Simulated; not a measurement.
# TaSe2 (P-3m1): a series of runs

The runs below take TaSe2 through single point, with PBE.

Program: an electronic-structure code. These are calculated values, not measurements. Logs are shortened: lines on timing, memory, paths and dates and some standing lists are left out, and cuts for length are marked.

### 1 The structure

It takes space group P-3m1 (No. 164, trigonal). Conventional cell: a = 3.510 Å, b = 3.510 Å, c = 6.600 Å, α = 90.00°, β = 90.00°, γ = 120.00°. Ta (site symmetry -3m) has 6 Se at 2.60 Å as nearest neighbours. Se (site symmetry 3m) has 3 Ta at 2.60 Å as nearest neighbours.

The cell is a database's computed one.

### 2 Single point, PBE

Contents of input.yaml:

```yaml
crystal:
  lattice:
    - [3.5098476785, 0.0, 0.0]
    - [-1.7549238393, 3.039617253, 0.0]
    - [0.0, 0.0, 6.59959885]
  atoms:
    - { symbol: Ta, position: [0.0, 0.0, 0.0] }
    - { symbol: Se, position: [0.3333333333, 0.6666666667, 0.24660727] }
    - { symbol: Se, position: [0.6666666667, 0.3333333333, 0.75339273] }
hamiltonian:
  xc: pbe
  pseudopotentials: { kind: paw }
kpoints:
  mp_grid: { grid: [9, 9, 4] }
scf:
  occupations: { method: gaussian, width: 0.016 }
output:
  forces: true
  stress: true
  eigenvalues: true
```

Potentials or basis: built-in PAW.

Started as:

```console
> dft run input.yaml --threads 2 --pin off --max-ram 5632MiB --backend cpu --events-out ev --progress --plain --runs-dir out
```

Output:

```text
Warning: RAYON_NUM_THREADS=2 ignored (pool sized by the plan → 2); use --threads N
Engine: dft, x86_64-unknown-linux-gnu
Pseudopotentials: kind: paw
Pseudopotential: Ta, paw, valence charge 13, recommended cutoff 420 eV (normal), Ta.paw
Pseudopotential: Se, paw, valence charge 16, recommended cutoff 420 eV (normal), Se.paw
Functional definition: PBE
  parameter kappa = 0.804
  parameter beta = 0.06672455060314922
  exchange = pbe_x(kappa = kappa, mu = beta*pi^2/3)
  correlation = pbe_c(beta = beta)
Crystal: 3 atoms, lattice volume = 70.408 Å³
Basis set: ecut = 420 eV, 1349 PW (Γ), exchange–correlation on 48×48×90 points (8 copies of the dense FFT grid, shifted against one another)
Bands: 27, of which v1, the nominal top of the filled ones, is band 23 counted from 1 (22 counted from 0)
Symmetry: 12 space group operations
Space group: P-3m1 (ITA 164), of the structure as read, at distance tolerance 4.1e-5 Å
k-points: 43 of 324
Non-local potential: Ta, projectors of the file, l = 0: 3, l = 1: 2, l = 2: 2, l = 3: 1
Non-local potential: Se, projectors of the file, l = 0: 2, l = 1: 2, l = 2: 3, l = 3: 1
PAW form: soft (Blöchl's): semilocal exchange-correlation on the pseudo side does not see the compensation charge
PAW one-centre angular grid: Ta, 590 points (default); XC on 64 Gauss nodes
PAW one-centre angular grid: Se, 590 points (default); XC on 64 Gauss nodes
Initial density: superposition of atomic densities (neutral atoms: chi_scale 0, normalization atom), corrected by the library's trained network
Initial wavefunctions: pseudopotential atomic-orbital guess
Functional: x = pbe(κ = 0.804, μ = 0.2195149727645171), c = pbe(β = 0.06672455060314922)
SCF iter   1: F=—  HF=-20872.781090 eV  |F-HF|=—  |Δ(HF+E_count)|=         —  Δρ=2.22e-3  dr2=3.58e-3  ethr=1.77e-3  ⟨swp⟩=6.3  Hψ=4937  notcnv=0
preconditioner: auto → LDOS  [insulator: Δε(μ)=0.020 eV  Ē_g=8.246 eV  σ=0.016 eV  W_gap=0.61  n_scr=22 (ndim 8)  ℏωp=18.2 eV  f_vac=0.097  D(μ)=4.36/eV (n_scr^D=36)  ε∞_Penn≈5.9  β→1.0]
SCF iter   2: F=—  HF=-20872.781521 eV  |F-HF|=—  |Δ(HF+E_count)|=   4.31e-4  Δρ=7.34e-4  dr2=2.16e-4  ethr=7.95e-6  ⟨swp⟩=2.0  Hψ=2593  notcnv=0  defer=18
SCF iter   3: F=—  HF=-20872.781541 eV  |F-HF|=—  |Δ(HF+E_count)|=   1.95e-5  Δρ=2.17e-4  dr2=6.95e-5  ethr=4.80e-7  ⟨swp⟩=2.0  Hψ=2112  notcnv=0  defer=18
SCF iter   4: F=—  HF=-20872.781528 eV  |F-HF|=—  |Δ(HF+E_count)|=   1.32e-5  Δρ=1.06e-4  dr2=1.57e-5  ethr=1.55e-7  ⟨swp⟩=1.2  Hψ=1152  notcnv=0  defer=18
SCF iter   5: F=—  HF=-20872.781527 eV  |F-HF|=—  |Δ(HF+E_count)|=   9.58e-7  Δρ=4.04e-5  dr2=3.09e-6  ethr=3.48e-8  ⟨swp⟩=2.4  Hψ=2070  notcnv=0  defer=18
SCF iter   6: F=—  HF=-20872.781526 eV  |F-HF|=—  |Δ(HF+E_count)|=   8.63e-7  Δρ=1.04e-5  dr2=1.78e-7  ethr=6.86e-9  ⟨swp⟩=2.0  Hψ=2059  notcnv=0  defer=18
SCF iter   7: F=-20872.781526 eV  HF=-20872.781526 eV  |F-HF|=2.03e-9  |Δ(HF+E_count)|=   1.21e-8  Δρ=2.87e-6  dr2=6.75e-9  ethr=2.22e-10  ⟨swp⟩=5.5  Hψ=3877  notcnv=0
SCF 1 converged in 7 iterations: F = -20872.781526 eV  dr2 = 6.75e-9
SCF converged after 7 iterations
Free energy (F): -20872.781526 eV
Harris-Foulkes:  -20872.781526 eV  (|F-HF|=2.03e-9)
Internal energy: -20872.781005 eV  (E = F + TS)
E sigma→0 (E₀):  -20872.781265 eV
Entropy (-TS):   -0.000521 eV (-0.174 meV/atom)
Fermi energy:    10.709873 eV
--- Per-component energies (eV) ---
  E_band       = -919.560437
  E_kinetic    = 602.812718
  E_local      = -5997.624864  (includes V_loc(G=0)·N_el)
  E_nonlocal   = -1177.449400
  E_hartree    = 2864.183629
  E_xc         = -427.284835
  E_vxc        = -400.933119  (∫ρ·V_xc dr)
  E_paw        = -12218.930271  (= ΣΔE_a)
  E_vpaw       = 325.268464  (= ΣTr[D̂ρ^β])
  E_aug_tail   = -0.000995  (compensation charges beyond the density's cutoff)
  E_ewald      = -4518.486989
  E_smearing   = -0.000521  (= −TS)
  E_closure    = -0.000000  (closes the sum)
  Σ components = -20872.781526   (vs F -20872.781526, Δ=0.00e0)
--- Forces (eV/Å), atoms counted from 1 ---
  atom   1  Ta    -0.00000000    -0.00000000     0.00000000
  atom   2  Se     0.00000000     0.00000000     0.31039556
  atom   3  Se    -0.00000000    -0.00000000    -0.31039556
  max |Σ_I F_I| component: 3.47e-18 eV/Å
--- Stress (GPa, compression-positive) ---
        0.521685       0.000000       0.000000
       -0.000000       0.521685       0.000000
        0.000000       0.000000       2.677256
  P = ⅓ Tr σ = 1.2402 GPa (12.402 kbar)
--- Band table (eV; the first three rows and the last of 43) ---
  k-point 0: bands = ["-58.0986", "-37.0638", "-37.0638", "-37.0634", "-37.0634", "-37.0539", "-37.0539", "-37.0535", "-37.0535", "-37.0480", "-37.0476", "-24.5628", "-24.5628", "-24.5237", "-3.9360", "-2.5788", "4.3767", "7.4881", "7.4881", "9.4021", "10.5817", "10.5817", "10.6793", "10.8721", "10.8721", "14.5986", "14.5986"]
  k-point 1: bands = ["-58.0986", "-37.0639", "-37.0639", "-37.0634", "-37.0634", "-37.0538", "-37.0538", "-37.0535", "-37.0535", "-37.0479", "-37.0476", "-24.5628", "-24.5628", "-24.5237", "-3.8640", "-2.7012", "4.7303", "7.4975", "7.4975", "8.4008", "10.5355", "10.5355", "10.8673", "10.8673", "11.1897", "14.7087", "14.7087"]
  k-point 2: bands = ["-58.0986", "-37.0639", "-37.0639", "-37.0634", "-37.0634", "-37.0538", "-37.0538", "-37.0535", "-37.0535", "-37.0479", "-37.0477", "-24.5628", "-24.5628", "-24.5237", "-3.7757", "-2.8381", "5.2149", "7.5071", "7.5071", "7.5470", "10.4906", "10.4906", "10.8624", "10.8624", "11.4211", "14.8217", "14.8217"]
  k-point 42: bands = ["-58.0915", "-37.0636", "-37.0627", "-37.0627", "-37.0623", "-37.0540", "-37.0540", "-37.0536", "-37.0536", "-37.0467", "-37.0467", "-24.6835", "-24.6835", "-24.4816", "-2.1316", "-2.1316", "5.6386", "5.8192", "5.8192", "7.2515", "7.4876", "7.4876", "11.9757", "11.9786", "11.9786", "15.1765", "15.1765"]
```

Wall time 2.8 s (2 threads of Intel Xeon at 2.70GHz, shared host); peak memory 0.41 GiB.

Results:

```yaml
Free_energy: -20872.7815 eV
Pressure: 1.2 GPa
Largest_force: 0.310 eV/Å
Band_gap_on_the_k_mesh: none (metal or under the smearing width)
```

Forces in eV/Å, atoms in the order of the input:
```
Ta   0.000  0.000  0.000
Se   0.000  0.000  0.310
Se   0.000  0.000 -0.310
```

Caveat: this functional lacks dispersion, which binds the layers, so the pressure and a relaxed spacing across them are unreliable.

### 3 Single point, PBE

input.yaml: that of step 2 with these lines changed.

```diff
@@ -15,3 +15,3 @@
 scf:
-  occupations: { method: gaussian, width: 0.016 }
+  occupations: { method: gaussian, width: 0.017 }
 output:
```

Potentials or basis: built-in PAW.

Started as:

```console
> dft run input.yaml --threads 2 --pin off --max-ram 5632MiB --backend cpu --events-out ev --progress --plain --runs-dir out
```

Output:

```text
Warning: RAYON_NUM_THREADS=2 ignored (pool sized by the plan → 2); use --threads N
[... 9 set-up lines as earlier in the session ...]
Crystal: 3 atoms, lattice volume = 70.408 Å³
Basis set: ecut = 420 eV, 1349 PW (Γ), exchange–correlation on 48×48×90 points (8 copies of the dense FFT grid, shifted against one another)
Bands: 27, of which v1, the nominal top of the filled ones, is band 23 counted from 1 (22 counted from 0)
[... 2 set-up lines as earlier in the session ...]
k-points: 43 of 324
[... 8 set-up lines as earlier in the session ...]
SCF iter   1: F=—  HF=-20872.781127 eV  |F-HF|=—  |Δ(HF+E_count)|=         —  Δρ=2.22e-3  dr2=3.59e-3  ethr=1.77e-3  ⟨swp⟩=6.3  Hψ=4937  notcnv=0
preconditioner: auto → LDOS  [insulator: Δε(μ)=0.020 eV  Ē_g=8.246 eV  σ=0.017 eV  W_gap=0.58  n_scr=22 (ndim 8)  ℏωp=18.2 eV  f_vac=0.097  D(μ)=4.40/eV (n_scr^D=36)  ε∞_Penn≈5.9  β→1.0]
SCF iter   2: F=—  HF=-20872.781555 eV  |F-HF|=—  |Δ(HF+E_count)|=   4.29e-4  Δρ=7.36e-4  dr2=2.17e-4  ethr=7.97e-6  ⟨swp⟩=2.0  Hψ=2593  notcnv=0  defer=18
SCF iter   3: F=—  HF=-20872.781575 eV  |F-HF|=—  |Δ(HF+E_count)|=   1.93e-5  Δρ=2.20e-4  dr2=7.17e-5  ethr=4.82e-7  ⟨swp⟩=2.0  Hψ=2112  notcnv=0  defer=18
SCF iter   4: F=—  HF=-20872.781562 eV  |F-HF|=—  |Δ(HF+E_count)|=   1.28e-5  Δρ=1.09e-4  dr2=1.68e-5  ethr=1.59e-7  ⟨swp⟩=1.2  Hψ=1150  notcnv=0  defer=18
SCF iter   5: F=—  HF=-20872.781561 eV  |F-HF|=—  |Δ(HF+E_count)|=   1.02e-6  Δρ=4.19e-5  dr2=3.33e-6  ethr=3.73e-8  ⟨swp⟩=2.6  Hψ=2116  notcnv=0  defer=18
SCF iter   6: F=—  HF=-20872.781560 eV  |F-HF|=—  |Δ(HF+E_count)|=   9.19e-7  Δρ=1.08e-5  dr2=1.96e-7  ethr=7.40e-9  ⟨swp⟩=2.0  Hψ=2054  notcnv=0  defer=18
SCF iter   7: F=-20872.781560 eV  HF=-20872.781560 eV  |F-HF|=2.04e-9  |Δ(HF+E_count)|=   1.26e-8  Δρ=2.95e-6  dr2=7.17e-9  ethr=2.22e-10  ⟨swp⟩=5.6  Hψ=3884  notcnv=0
SCF 1 converged in 7 iterations: F = -20872.781560 eV  dr2 = 7.17e-9
SCF converged after 7 iterations
Free energy (F): -20872.781560 eV
Harris-Foulkes:  -20872.781560 eV  (|F-HF|=2.04e-9)
Internal energy: -20872.780958 eV  (E = F + TS)
E sigma→0 (E₀):  -20872.781259 eV
Entropy (-TS):   -0.000602 eV (-0.201 meV/atom)
Fermi energy:    10.709939 eV
--- Per-component energies (eV) ---
  E_band       = -919.560141
  E_kinetic    = 602.812830
  E_local      = -5997.624893  (includes V_loc(G=0)·N_el)
  E_nonlocal   = -1177.449597
  E_hartree    = 2864.183734
  E_xc         = -427.284934
  E_vxc        = -400.933237  (∫ρ·V_xc dr)
  E_paw        = -12218.930114  (= ΣΔE_a)
  E_vpaw       = 325.268723  (= ΣTr[D̂ρ^β])
  E_aug_tail   = -0.000995  (compensation charges beyond the density's cutoff)
  E_ewald      = -4518.486989
  E_smearing   = -0.000602  (= −TS)
  E_closure    = 0.000000  (closes the sum)
  Σ components = -20872.781560   (vs F -20872.781560, Δ=0.00e0)
--- Forces (eV/Å), atoms counted from 1 ---
  atom   1  Ta     0.00000000     0.00000000     0.00000000
  atom   2  Se     0.00000000     0.00000000     0.31049887
  atom   3  Se     0.00000000    -0.00000000    -0.31049887
  max |Σ_I F_I| component: 5.78e-19 eV/Å
--- Stress (GPa, compression-positive) ---
        0.521721      -0.000000       0.000000
       -0.000000       0.521721       0.000000
        0.000000       0.000000       2.678938
  P = ⅓ Tr σ = 1.2408 GPa (12.408 kbar)
--- Band table (eV; the first three rows and the last of 43) ---
  k-point 0: bands = ["-58.0987", "-37.0638", "-37.0638", "-37.0634", "-37.0634", "-37.0538", "-37.0538", "-37.0535", "-37.0535", "-37.0479", "-37.0476", "-24.5628", "-24.5628", "-24.5238", "-3.9360", "-2.5787", "4.3767", "7.4881", "7.4881", "9.4021", "10.5817", "10.5817", "10.6793", "10.8721", "10.8721", "14.5986", "14.5986"]
  k-point 1: bands = ["-58.0987", "-37.0638", "-37.0638", "-37.0633", "-37.0633", "-37.0538", "-37.0538", "-37.0535", "-37.0535", "-37.0479", "-37.0476", "-24.5629", "-24.5629", "-24.5238", "-3.8639", "-2.7012", "4.7303", "7.4975", "7.4975", "8.4008", "10.5355", "10.5355", "10.8673", "10.8673", "11.1897", "14.7087", "14.7087"]
  k-point 2: bands = ["-58.0987", "-37.0639", "-37.0639", "-37.0633", "-37.0633", "-37.0538", "-37.0538", "-37.0535", "-37.0535", "-37.0478", "-37.0477", "-24.5629", "-24.5629", "-24.5238", "-3.7757", "-2.8381", "5.2149", "7.5071", "7.5071", "7.5470", "10.4906", "10.4906", "10.8623", "10.8623", "11.4211", "14.8217", "14.8217"]
  k-point 42: bands = ["-58.0916", "-37.0635", "-37.0627", "-37.0627", "-37.0622", "-37.0539", "-37.0539", "-37.0536", "-37.0536", "-37.0467", "-37.0467", "-24.6836", "-24.6836", "-24.4817", "-2.1315", "-2.1315", "5.6386", "5.8192", "5.8192", "7.2516", "7.4876", "7.4876", "11.9756", "11.9786", "11.9786", "15.1765", "15.1765"]
```

It took 2.9 s on 2 threads of Intel Xeon at 2.70GHz, shared host; peak memory 0.41 GiB.

What came out:

```yaml
Free_energy: -20872.7816 eV
Pressure: 1.2 GPa
Largest_force: 0.310 eV/Å
Band_gap_on_the_k_mesh: none (metal or under the smearing width)
```

Forces on the atoms (eV/Å):
```
Ta   0.000  0.000  0.000
Se   0.000  0.000  0.310
Se   0.000  0.000 -0.310
```

Caveat: this functional lacks dispersion, which binds the layers, so the pressure and a relaxed spacing across them are unreliable. The run has no spin-orbit coupling, so splittings on Ta are missing.

### 4 Single point, PBE

input.yaml: that of step 3 with these lines changed.

```diff
@@ -15,3 +15,3 @@
 scf:
-  occupations: { method: gaussian, width: 0.017 }
+  occupations: { method: gaussian, width: 0.018 }
 output:
```

Started as:

```console
> dft run input.yaml --threads 2 --pin off --max-ram 5632MiB --backend cpu --events-out ev --progress --plain --runs-dir out
```

Run time: 3 s. Hardware: 2 threads of Intel Xeon at 2.70GHz, shared host; peak memory 0.41 GiB.

The run converged. Its results:

```yaml
Free_energy: -20872.7816 eV
Pressure: 1.2 GPa
Largest_force: 0.311 eV/Å
Band_gap_on_the_k_mesh: none (metal or under the smearing width)
```

Forces in eV/Å, atoms in the order of the input:
```
Ta   0.000  0.000  0.000
Se   0.000  0.000  0.311
Se   0.000  0.000 -0.311
```

Stress tensor (GPa, compression positive):
```
0.52 0.00 0.00
0.00 0.52 0.00
0.00 0.00 2.68
```

Levels at points of the mesh, in eV from the Fermi level:
```csv
k point,band 21,band 22,band 23,band 24,band 25,band 26
"(0.00, 0.00, 0.00)",-0.13,-0.13,-0.03,0.16,0.16,3.89
"(0.00, 0.00, -0.50)",-0.22,-0.22,0.15,0.15,0.71,4.11
```

Caveat: this functional lacks dispersion, which binds the layers, so the pressure and a relaxed spacing across them are unreliable. The run has no spin-orbit coupling, so splittings on Ta are missing.

### 5 Overview

| smearing | gap on the mesh (eV) | pressure (GPa) | largest force (eV/Å) |
| --- | --- | --- | --- |
| gaussian 0.016 eV | none | 1.2 | 0.31 |
| gaussian 0.017 eV | none | 1.2 | 0.31 |
| gaussian 0.018 eV | none | 1.2 | 0.31 |

Alike in all rows: task single point; level PBE; potentials or basis built-in PAW; no spin polarisation; cell as given; k mesh 9 × 9 × 4; cutoff (eV) 420.

Every run on the cell as given and a fine mesh finds a metal.

Caveats: this functional lacks dispersion, which binds the layers, so the pressure and a relaxed spacing across them are unreliable.

Total energies depend on the potentials used, so only differences within one code and one set of settings carry meaning.
